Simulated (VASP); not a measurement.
The system is GaIr.

```xyz
2
Lattice="3.0040 0.0000 0.0000 0.0000 3.0040 0.0000 0.0000 0.0000 3.0040" Properties=species:S:1:pos:R:3 pbc="T T T"
Ga    0.0000    0.0000    0.0000
Ir    1.5020    1.5020    1.5020
```

- Program: VASP 6.6.1
- Task: relaxation of cell and atoms
- Functional: PBE
- Potentials or basis: VASP PAW PBE potentials, release 64 (Ga_d, Ir)
- Cutoff: 600 eV
- k mesh: 6 × 6 × 6
- Occupations: gaussian, width 0.1 eV
- Spin: no spin polarisation

At the start: pressure 13.8 GPa; volume 13.55 Å³/atom.

**Question.** Where does the relaxation end?

**Answer.** Over 3 steps the energy falls by 31.0 meV/atom and the volume is 14.34 Å³/atom (+5.8 %); space group Pm-3m (No. 221, to 0.05 Å).

The path:
| step | energy change (eV) | largest force (eV/Å) | pressure (GPa) | volume (Å³) |
| --- | --- | --- | --- | --- |
| 1 | 0.0000 | 0.0000 | 13.80 | 27.11 |
| 2 | 0.1499 | 0.0000 | -18.29 | 31.95 |
| 3 | -0.0620 | 0.0000 | -0.45 | 28.69 |

Final structure:
```yaml
crystal:
  lattice:
    - [3.06128, 0.00000, 0.00000]
    - [0.00000, 3.06128, 0.00000]
    - [0.00000, 0.00000, 3.06128]
  atoms:
    - { symbol: Ga, position: [0.00000, 0.00000, 0.00000] }
    - { symbol: Ir, position: [0.50000, 0.50000, 0.50000] }
```

Time and hardware: the PBE cell relaxation behind this (2 atoms in its input) took 18 s (wall time) on one MPI rank of Intel Xeon Platinum 8375C (Ice Lake). Launch command: `mpirun -np 1 vasp_std > vasp.out`. The host was shared with other jobs, which can slow a run.
